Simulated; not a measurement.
Notes on ScCuO₂

```xyz
8
Lattice="3.2533 0.0000 0.0000 -1.6266 2.8174 0.0000 0.0000 0.0000 11.5258" Properties=species:S:1:pos:R:3 pbc="T T T"
Cu   -0.0002    1.8784    2.8814
Cu    1.6265    0.9390    8.6443
Sc    0.0000    0.0000    0.0000
Sc    0.0000    0.0000    5.7629
O    -0.0002    1.8784    1.0321
O     1.6265    0.9390    6.7950
O    -0.0002    1.8784    4.7308
O     1.6266    0.9393   10.4937
```

Single point with LDA, no spin polarisation. Cutoff 420 eV, PAW datasets, 9×9×3 Γ-centred k mesh, fermi-dirac filling (width 0.1 eV).

Q: Give the Bader charges.

A: Bader charges in e: Sc +2.00, Cu +0.54, O -1.27. In the mean Sc gives up most and O takes most.

Q: Is there a gap, and of what kind?

A: The gap is 2.33 eV, direct at the points sampled. A semilocal functional usually gives too small a gap.

Q: Which atom feels the largest force, and which way?

A: The largest is on O6 (and as large on other atoms): 0.10 eV/Å, components (0.00, 0.00, 0.10). It makes 0° with the line to a nearest neighbour, Cu2 at 1.85 Å, pointing towards it.

Q: Is it stable against the elements?

A: -2.59 eV an atom against the elements' usual phases (free molecules for gases, crystals otherwise, with no correction for O₂ or N₂), so it is bound against them; other compounds may still compete. Relaxing would lower it.

Q: What do density and ELF say about some of the short contacts?

A: Cu–O at 1.85 Å: least valence density 0.81 e/Å³ and ELF 0.24 there. Sc–O at 2.14 Å: least valence density 0.47 e/Å³ and ELF 0.16 there. These are pseudo-fields; inside the PAW spheres they differ from the all-electron ones.

Q: What is the character of the valence top and the conduction bottom?

A: Within 0.7 eV of the edges, the states project mainly on Cu d (77 %) and O p (16 %) below the gap and on Sc d (51 %) and Cu s (15 %) above it.

Q: Is the cell too large or too small?

A: The pressure is -12.2 GPa (compression positive), so with the atoms held at these fractions the cell would first shrink. The principal stresses -16.8, -9.9, -9.9 GPa differ, so its shape would change too.

Origin: a database entry at a rescaled volume. Caveats: atoms or cell far from equilibrium.

Run time: the run behind this (8 atoms in its input) took 49 s on one thread (processor not recorded). The program was a development build.
